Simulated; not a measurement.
## Run, Cd2As3I

The input, for the program (plane waves, PAW):

```yaml
crystal:
  lattice:
    - [4.250945, 4.834467, 0.0]
    - [4.250945, -4.834467, 0.0]
    - [1.481078, 0.0, -7.87606]
  atoms:
    - { symbol: Cd, position: [0.3895, 0.1007, 0.71] }
    - { symbol: Cd, position: [0.8993, 0.6105, 0.79] }
    - { symbol: Cd, position: [0.6105, 0.8993, 0.29] }
    - { symbol: Cd, position: [0.1007, 0.3895, 0.21] }
    - { symbol: As, position: [0.1715, 0.0771, 0.0307] }
    - { symbol: As, position: [0.9229, 0.8285, 0.4693] }
    - { symbol: As, position: [0.8285, 0.9229, 0.9693] }
    - { symbol: As, position: [0.0771, 0.1715, 0.5307] }
    - { symbol: As, position: [0.7905, 0.2095, 0.75] }
    - { symbol: As, position: [0.2095, 0.7905, 0.25] }
    - { symbol: I, position: [0.3736, 0.6264, 0.75] }
    - { symbol: I, position: [0.6264, 0.3736, 0.25] }
  symmetry: { tolerance: 0.0003 }
kpoints:
  mp_grid: { grid: [4, 4, 4], shift: [0, 0, 0] }
  band_path:
    path:
      - [0.0, 0.0, 0.0]
      - [0.5, -0.5, 0.0]
      - [0.5, -0.5, -0.5]
      - [0.0, 0.0, -0.5]
      - [0.0, 0.0, 0.0]
    npoints: 13
magnetization:
  spin_polarized: false
scf:
  occupations: { method: fermi_dirac }
  lower_state_search: "off"
  max_iter: 200
hamiltonian:
  pseudopotentials: { kind: paw }
  xc: r2scan
basis:
  ecutwfc: 500
  fft_grid_basis: typed
output:
  forces: true
  stress: true
  eigenvalues: true
  bader: true
  populations: true
  elf: true
  write_potential: true
  volumetric_format: npy
  dos:
    e_range: [-12, 8]
    de: 0.05
    projected: { site_lists: { As: [As], Cd: [Cd], I: [I] } }
checkpoint:
  read: saved_state
```

The run starts from an earlier solution of this cell. 

Excerpt of what it printed:

```
Pseudopotentials: kind: paw
Pseudopotential: Cd, paw, valence charge 20, recommended cutoff 500 eV (meta_gga), Cd.paw
Pseudopotential: As, paw, valence charge 15, recommended cutoff 500 eV (meta_gga), As.paw
Pseudopotential: I, paw, valence charge 17, recommended cutoff 500 eV (meta_gga), I.paw
Functional definition: r2SCAN
  exchange = r2scan_x(k0 = k0, k1 = k1, a1 = a1)
  correlation = r2scan_c
Crystal: 12 atoms, lattice volume = 323.723 Å³
Basis set: ecut = 500 eV, 8255 PW (Γ), exchange–correlation on 192×192×240 points (64 copies of the dense FFT grid, shifted against one another)
Bands: 123, of which v1, the nominal top of the filled ones, is band 102 counted from 1 (101 counted from 0)
Symmetry: 4 space group operations
Space group: C2/c (ITA 15), of the structure as read, at distance tolerance 2.1e-3 Å
k-points: 24 of 64
Initial density: read from a saved state, or passed on in memory by an earlier SCF of this step, an earlier step, the calling program or the single point that the run made first
Functional: x = r2scan, c = r2scan; τ floored in thin density (d = 2e-4 eV/Å³)
SCF iter   1: F=-77319.9005 eV  Δρ=5.63e-4  dr2=1.38e-3  dr2_τ=1.22e-4
SCF iter   2: F=-77319.9007 eV  Δρ=3.37e-4  dr2=4.96e-4  dr2_τ=1.22e-5
SCF iter   3: F=-77319.9008 eV  Δρ=7.37e-5  dr2=2.82e-5  dr2_τ=5.68e-7
SCF iter   4: F=-77319.9009 eV  Δρ=2.91e-5  dr2=3.79e-6  dr2_τ=1.22e-7
SCF iter   5: F=-77319.9009 eV  Δρ=7.63e-6  dr2=1.79e-7  dr2_τ=8.94e-9
SCF iter   6: F=-77319.9009 eV  Δρ=2.21e-6  dr2=1.62e-8  dr2_τ=5.82e-10
Free energy (F): -77319.9009 eV
Harris-Foulkes:  -77319.9009 eV  (|F-HF|=5.24e-9)
Internal energy: -77319.9002 eV  (E = F + TS)
E sigma→0 (E₀):  -77319.9006 eV
Entropy (-TS):   -0.0007 eV (-0.058 meV/atom)
Fermi energy:    9.1639 eV
--- Per-component energies (eV) ---
  E_band       = -4340.7430
  E_kinetic    = 3015.2507
  E_local      = -29727.6695  (includes V_loc(G=0)·N_el)
  E_nonlocal   = -4063.9256
  E_hartree    = 14935.2214
  E_xc         = -1359.5479
  E_vxc        = -1768.0758  (∫ρ·V_xc dr)
  E_paw        = -37187.3788  (= ΣΔE_a)
  E_vpaw       = -1778.8463  (= ΣTr[D̂ρ^β])
  E_aug_tail   =  0.0000  (compensation charges beyond the density's cutoff)
  E_vtau       = 112.0805  (kinetic-family band-sum trace: ∫τ·v_τ [+ j·A + Jᵃ·Aᵃ] dr)
  E_ewald      = -22920.9931
  E_core_change = -10.8574  (= ΣΔE_core)
  E_smearing   = -0.0007  (= −TS)
--- Forces (eV/Å), atoms counted from 1 ---
  atom   1  Cd    -0.0159    -0.0042    -0.0190
  atom   2  Cd     0.0159    -0.0042     0.0190
  atom   3  Cd     0.0159     0.0042     0.0190
  atom   4  Cd    -0.0159     0.0042    -0.0190
  atom   5  As    -0.1277     0.0106     0.0011
  atom   6  As     0.1277     0.0106    -0.0011
  atom   7  As     0.1277    -0.0106    -0.0011
  atom   8  As    -0.1277    -0.0106     0.0011
  atom   9  As     0.0000     0.0754     0.0000
  atom  10  As     0.0000    -0.0754     0.0000
  atom  11  I      0.0000    -0.0354     0.0000
  atom  12  I      0.0000     0.0354     0.0000
--- Stress (GPa, compression-positive) ---
        0.1012       0.0000      -0.0366
        0.0000       0.1784       0.0000
       -0.0366       0.0000       0.3293
  P = ⅓ Tr σ = 0.2030 GPa (2.030 kbar)
--- Löwdin populations: 12 sites ---
  site symbol       q [e]
     0     Cd     18.8258
     1     Cd     18.8258
     2     Cd     18.8258
     3     Cd     18.8258
     4     As     15.4386
     5     As     15.4386
     6     As     15.4386
     7     As     15.4386
     8     As     15.4273
     9     As     15.4273
    10      I     17.5824
    11      I     17.5824
  spilling = 0.0045 (of n_electrons = 204.0000)
--- Bader charges: 12 sites ---
  site symbol  charge [e]  shift [e]
     0     Cd      0.6414     0.0014
     1     Cd      0.6414     0.0014
     2     Cd      0.6414     0.0014
     3     Cd      0.6414     0.0014
     4     As     -0.2416     0.0008
     5     As     -0.2416     0.0008
     6     As     -0.2416     0.0008
     7     As     -0.2416     0.0008
     8     As     -0.2570     0.0013
     9     As     -0.2569     0.0013
    10      I     -0.5426     0.0000
    11      I     -0.5426     0.0000
```

Origin: a database entry at a rescaled volume.

The run behind this (12 atoms in its input) needed 4.1 min of wall time on one thread (processor not recorded). The program was a development build.
